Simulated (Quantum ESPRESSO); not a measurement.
CaGaSiH:

```xyz
4
Lattice="4.0911 0.0000 0.0000 -2.0455 3.5430 0.0000 0.0000 0.0000 4.7628" Properties=species:S:1:pos:R:3 pbc="T T T"
Ga    0.0000    0.0000    2.6519
Ca    0.0000    2.3620    0.0000
Si    2.0456    1.1810    2.0656
H     0.0000    0.0000    4.4056
```

| Item | Value |
| --- | --- |
| Program | Quantum ESPRESSO 7.5 |
| Task | single point |
| Functional | PBE |
| Potentials or basis | SSSP 1.3 efficiency PBE |
| Cutoff | 952 eV |
| Density cutoff | 7619 eV |
| k mesh | 8 × 8 × 6 |
| Occupations | fermi-dirac, width 0.05 eV |
| Spin | no spin polarisation |

On this cell: pressure 0.0 GPa; largest force 0.035 eV/Å; band gap on the k mesh 0.26 eV, indirect (least direct gap 1.33 eV).

The same run follows on a disturbed copy (atoms moved at random, drawn with an rms of 0.05 Å):

```
CELL_PARAMETERS angstrom
4.09110 0.00000 0.00000
-2.04555 3.54300 0.00000
0.00000 0.00000 4.76280
ATOMIC_POSITIONS crystal
Ga 0.00714 0.00412 0.55962
Ca 0.34260 0.67397 0.99600
Si 0.65868 0.33559 0.43000
H 0.00047 0.00640 0.91890
```

Problem. What does the disturbed cell give?

Solution. The energy moves by +5.7 meV/atom; pressure 0.3 GPa; largest force 0.571 eV/Å; band gap on the k mesh 0.31 eV, indirect (least direct gap 1.30 eV).

Forces on the atoms (eV/Å):
```
Ga  -0.484 -0.070 -0.294
Ca  -0.069 -0.026  0.056
Si   0.537  0.106  0.015
H    0.016 -0.010  0.222
```

Stress tensor (GPa, compression positive):
```
 0.27  0.71 -0.50
 0.71 -0.09 -0.14
-0.50 -0.14  0.60
```

A k mesh can miss the band edges.

Of two timed runs behind this (PBE single point; inputs of 4 atoms), the shorter took 3 min of wall time and the longer 9.8 min, on one thread of Arm Neoverse V1. Launch command of the longer: `OMP_NUM_THREADS=1 pw.x -in pw.in > pw.out`. The hosts were shared with other jobs.
